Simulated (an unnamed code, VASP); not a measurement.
CdH2O2 in VASP and in the unnamed code

INCAR

```
SYSTEM = CdH2O2
ALGO = Normal ; EDIFF = 1E-6
ENCUT = 520 ; GGA = PE
ISIF = 2 ; ISMEAR = 0
IVDW = 12 ; LASPH = .TRUE.
LCHARG = .FALSE. ; LREAL = .FALSE.
LWAVE = .FALSE. ; NBANDS = 21
NELM = 100 ; PREC = Accurate
SIGMA = 0.05
```

File KPOINTS:

```
k-points
0
G
  9 9 6
  0 0 0
```

The input POSCAR:

```
CdH2O2
1.0
    3.5682588542      0.0000000000      0.0000000000
   -1.7841294271      3.0902028150      0.0000000000
    0.0000000000      0.0000000000      4.6429792900
Cd H O
1 2 2
Direct
    0.0000000000      0.0000000000      0.0000000000
    0.6666666667      0.3333333333      0.5509607200
    0.3333333333      0.6666666667      0.4490392800
    0.6666666667      0.3333333333      0.7593720000
    0.3333333333      0.6666666667      0.2406280000
```

Input for the unnamed code:

```yaml
crystal:
  lattice:
    - [3.5682588542, 0.0, 0.0]
    - [-1.7841294271, 3.090202815, 0.0]
    - [0.0, 0.0, 4.64297929]
  atoms:
    - { symbol: Cd, position: [0.0, 0.0, 0.0] }
    - { symbol: H, position: [0.6666666667, 0.3333333333, 0.55096072] }
    - { symbol: H, position: [0.3333333333, 0.6666666667, 0.44903928] }
    - { symbol: O, position: [0.6666666667, 0.3333333333, 0.759372] }
    - { symbol: O, position: [0.3333333333, 0.6666666667, 0.240628] }
basis:
  ecutwfc: 420
kpoints:
  mp_grid: { grid: [9, 9, 6] }
hamiltonian:
  xc: pbe
  dispersion: d3bj
scf:
  occupations: { method: gaussian, width: 0.05 }
output:
  forces: true
  stress: true
  eigenvalues: true
```

Change from the starting cell: strain +0.015 along x and y, +0.000 along z, atoms carried along.

Alike in both runs: task single point; functional PBE; dispersion D3(BJ); k mesh 9 × 9 × 6; occupations gaussian, width 0.05 eV; no spin polarisation.

|  | VASP | unnamed code |
| --- | --- | --- |
| version | VASP 6.6.1 | unnamed code |
| potentials or method | VASP PAW PBE potentials, release 64 (Cd, H, O) | scalar-relativistic, plane waves, PAW |
| plane-wave cutoff (eV) | 520 | 420 |
| valence electrons in the cell | 26 | 34 |

The unnamed code gave:

* gap on the k mesh at the Fermi level (eV): 1.69
* least direct gap on the mesh (eV): 2.04
* pressure (GPa): -1.2
* largest component of the traceless stress (GPa): 1.28
* rms of the force components (eV/Å): 0.180

**Question.** What did VASP give for the same quantities?

**Answer.** gap on the k mesh at the Fermi level (eV): 1.68; least direct gap on the mesh (eV): 2.03; pressure (GPa): -0.6; largest component of the traceless stress (GPa): 1.62; rms of the force components (eV/Å): 0.222.

Atom by atom the forces differ by 0.049 eV/Å (rms over components). The two sets of potentials don't hold the same shells in valence.

Caveats: an odd mesh through Γ misses points on the zone boundary, where band edges often lie.
